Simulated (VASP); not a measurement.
Crystal: In2Au.

```
Au In
1.0
     0.00000    3.25100    3.25100
     3.25100    0.00000    3.25100
     3.25100    3.25100    0.00000
Au In
1 2
Direct
  0.00000 0.00000 0.00000
  0.75000 0.75000 0.75000
  0.25000 0.25000 0.25000
```

| Property | Result |
| --- | --- |
| Program | VASP 6.6.1 |
| Task | relaxation of cell and atoms |
| Functional | revPBE |
| Dispersion | D3 |
| Potentials or basis | VASP PAW PBE potentials, release 64 (Au, In_d) |
| Cutoff | 600 eV |
| k mesh | 7 × 7 × 7 |
| Occupations | fermi-dirac, width 0.05 eV |
| Spin | no spin polarisation |

At the start: pressure 3.1 GPa; volume 22.91 Å³/atom.

**Question.** Where does the relaxation end?

**Answer.** Over 3 steps the energy falls by 12.0 meV/atom and the volume is 24.19 Å³/atom (+5.6 %); space group Fm-3m (No. 225, to 0.05 Å).

The path:
```tsv
step	energy change (eV)	largest force (eV/Å)	pressure (GPa)	volume (Å³)
1	0.0000	0.0000	3.12	68.72
2	-0.0349	0.0000	-0.45	73.25
3	-0.0359	0.0000	-0.02	72.58
```

Final structure:
```
Au In
1.0
     0.00000    3.31074    3.31074
     3.31074    0.00000    3.31074
     3.31074    3.31074    0.00000
Au In
1 2
Cartesian
  0.0000 0.0000 0.0000
  4.9661 4.9661 4.9661
  1.6554 1.6554 1.6554
```

Caveat: the PAW data sets were made with another functional, which shifts forces and pressure a little; pairwise dispersion overbinds metals, which lowers pressure and volume.

Time and hardware: the revPBE+D3 cell relaxation behind this (3 atoms in its input) took 2.6 min on one MPI rank of AMD EPYC 7R43 (Zen 3). Command: `mpirun -np 1 vasp_std > vasp.out`. The host was shared with other jobs, which can slow a run.
